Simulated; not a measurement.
The system is SrCo2P2.

```
Sr Co P
1.0
    -1.89700    1.89700    5.80500
     1.89700   -1.89700    5.80500
     1.89700    1.89700   -5.80500
Sr Co P
1 2 2
Direct
  0.00000 0.00000 0.00000
  0.25000 0.75000 0.50000
  0.75000 0.25000 0.50000
  0.64750 0.64750 0.00000
  0.35250 0.35250 0.00000
```

* Program: an electronic-structure code
* Task: relaxation of cell and atoms
* Functional: PBEsol
* Potentials or basis: built-in PAW
* Cutoff: 420 eV (not typed: the program's choice for these potentials)
* k mesh: 10 × 10 × 10
* Occupations: fermi-dirac, width 0.05 eV
* Spin: collinear spin, ferromagnetic start
* Starting moments: [0.0, 2.0, 2.0, 0.0, 0.0] μB

At the start: volume 16.71 Å³/atom.

Question: How do energy, volume and symmetry change on relaxing?

Answer: It ends after 8 steps and the volume is 15.85 Å³/atom (-5.1 %); space group I4/mmm (No. 139, to 0.05 Å); moment 0.58 μB per cell.

The path:
| step | energy change (eV) | largest force (eV/Å) | volume (Å³) |
| --- | --- | --- | --- |
| 1 | 0.0000 | 0.8506 | 83.56 |
| 2 | -0.0952 | 0.5612 | 79.74 |
| 3 | -0.1206 | 0.0948 | 79.28 |
| 4 | -0.1212 | 0.0007 | 79.30 |
| 5 | -0.1212 | 0.0021 | 79.30 |
| 6 | -0.1199 | 0.0025 | 79.30 |
| 7 | -0.1200 | 0.0002 | 79.26 |
| 8 | -0.1199 | 0.0002 | 79.26 |

Final structure:
```cif
data_structure
_symmetry_space_group_name_H-M 'P 1'
_symmetry_Int_Tables_number 1
_cell_length_a 6.3032
_cell_length_b 6.3032
_cell_length_c 6.3032
_cell_angle_alpha 145.677
_cell_angle_beta 145.677
_cell_angle_gamma 49.327
_cell_volume 79.26
loop_
_atom_site_label
_atom_site_type_symbol
_atom_site_fract_x
_atom_site_fract_y
_atom_site_fract_z
_atom_site_occupancy
Sr1 Sr 0.00000 0.00000 0.00000 1
Co1 Co 0.25000 0.75000 0.50000 1
Co2 Co 0.75000 0.25000 0.50000 1
P1 P 0.64948 0.64948 0.00000 1
P2 P 0.35052 0.35052 0.00000 1
```

Caveat: the plane-wave basis is chosen anew once the cell has moved, so the energies of steps on either side of that aren't comparable; the PAW data sets come from PBE, with cores solved anew for the run's functional, which leaves a small shift of forces and pressure.

The PBEsol cell relaxation behind this (5 atoms in its input) took 44 s (wall time) on 2 threads of AMD EPYC 9R45 (Zen 5), with a peak memory of 0.75 GiB. The command was `dft run input.yaml --threads 2 --pin off --max-ram 5632MiB --backend cpu --events-out ev --progress --plain --runs-dir out`. The host was shared, and the program was a development build.
